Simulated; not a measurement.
YP₂Pd₂: what symmetry allows forces and stress to be

```
CELL_PARAMETERS angstrom
-2.04969 2.04969 4.64957
2.04969 -2.04969 4.64957
2.04969 2.04969 -4.64957
ATOMIC_POSITIONS crystal
Y 0.00000 0.00000 0.00000
P 0.36538 0.36538 0.00000
P 0.63462 0.63462 0.00000
Pd 0.75000 0.25000 0.50000
Pd 0.25000 0.75000 0.50000
```

Theory: DFT PBE, scalar-relativistic, plane waves, PAW.

Cutoff 420 eV; k points 12×12×12 on the computed 5-atom cell (Γ-centred); Gaussian smearing, width 0.10 eV; no spin polarisation.

This distorted cell has space group I4/mmm, with 16 operations.

Question: Without a calculation: in which directions can each atom feel a force?

Answer: A force must be left unchanged by every operation that keeps its atom in place, so it lies in the space that those operations leave fixed. Atoms that the group maps onto each other feel forces of one size.
```tsv
atom	site symmetry	operations at the site	equivalent to atom	allowed force (Cartesian)
Y1	4/mmm	16	1	none
P2	4mm	8	2	along (0.00, 0.00, 1.00)
P3	4mm	8	2	along (0.00, 0.00, 1.00)
Pd4	-4m2	8	4	none
Pd5	-4m2	8	4	none
```

That leaves 1 independent force component of 15. A relaxation in this cell that keeps the symmetry moves the atoms in these directions alone.

Question: And the stress tensor?

Answer: It must be invariant under the point group, which leaves 2 independent components: yz, xz, xy vanish; xx = yy.

Question: Do the computed values obey this?

Answer: Yes. Forces (eV/Å):
```
Y1   0.000  0.000  0.000
P2   0.000  0.000  3.519
P3   0.000  0.000 -3.519
Pd4  0.000  0.000  0.000
Pd5  0.000  0.000  0.000
```

Stress (GPa, compression positive, xx yy zz yz xz xy): 20.48 20.48 13.62 0.00 0.00 0.00. The program imposes the same operations on density, forces and stress, so this confirms the analysis and is no independent test of the calculation.

Cost: the PBE single point behind this (5 atoms in its input) took 52 s of wall time on one thread (processor not recorded). The program was a development build.
